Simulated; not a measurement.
## CuO: equation of state with BLYP

Crystal: CuO.

```
CELL_PARAMETERS angstrom
0.00000 2.11656 2.11656
2.11656 0.00000 2.11656
2.11656 2.11656 0.00000
ATOMIC_POSITIONS crystal
Cu 0.02950 0.02810 0.90803
O 0.47050 0.47190 0.59197
```

The cell comes from a database or a generator and needn't be the stable form of this composition.

```
Program             : unnamed code
Task                : equation of state
Functional          : BLYP
Potentials or basis : built-in PAW
Cutoff              : 420 eV
Density cutoff      : 1680 eV
k mesh              : 11 × 11 × 11
Occupations         : fermi-dirac, width 0.05 eV
Spin                : no spin polarisation
```

```
Equilibrium volume                        : 10.89 Å³/atom (rough: see the caveat)
Bulk modulus at fixed shape and positions : 137 GPa (rough)
```

Energy against volume, from the lowest point:
```
volume (Å³/atom)  energy (meV/atom)
           8.913             190.41
           9.103             142.77
           9.292             102.38
           9.482              68.57
           9.671              40.49
           9.861              17.85
          10.051               0.00
```

All runs of the series together: 100 s on 2 threads of Arm Neoverse V1, with other jobs on the host.

Caveat: the potentials were made for another functional, which shifts forces and pressure; the minimum lies near or beyond the end of the volumes run; the cell was scaled at fixed shape and fractional positions, which overstates the stiffness of a crystal with free parameters, most of all of layers and chains; the run has no spin polarisation.
